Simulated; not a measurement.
**SnS: the effect of functional**

SnS:

```
CELL_PARAMETERS angstrom
0.00000 2.90000 2.90000
2.90000 0.00000 2.90000
2.90000 2.90000 0.00000
ATOMIC_POSITIONS crystal
Sn 0.50000 0.50000 0.50000
S 0.00000 0.00000 0.00000
```

Measurements of this composition are mostly on another form, of space group No. 62.

Alike in all runs:

```yaml
Program: an electronic-structure code
Task: single point
Potentials_or_basis: all-electron PAW datasets made for the crystal
k_mesh: 6 × 6 × 6
Occupations: fermi-dirac, width 0.05 eV
Spin: no spin polarisation
```

```csv
functional,cutoff,gap on the mesh (eV),pressure (GPa)
PBEsol,260 eV (chosen from the basis error),?,?
HSE06,290 eV (chosen from the basis error),0.45,-0.2
PBE0,290 eV (chosen from the basis error),0.67,-0.1
```

Question: What does the run with functional PBEsol give?

Answer: gap on the mesh 0.71 eV; pressure -2.2 GPa.

Caveats: spin-orbit coupling is left out, which moves the levels of the heavy elements.

A k mesh can miss the band edges.

Cost: 3 timed runs behind this (inputs of 2 atoms) took 1.3 s to 2 min of wall time each, on 1 to 2 threads of Arm Neoverse V2 or Intel Xeon 6975P-C (Granite Rapids). The hosts were shared with other jobs. The program was a development build.
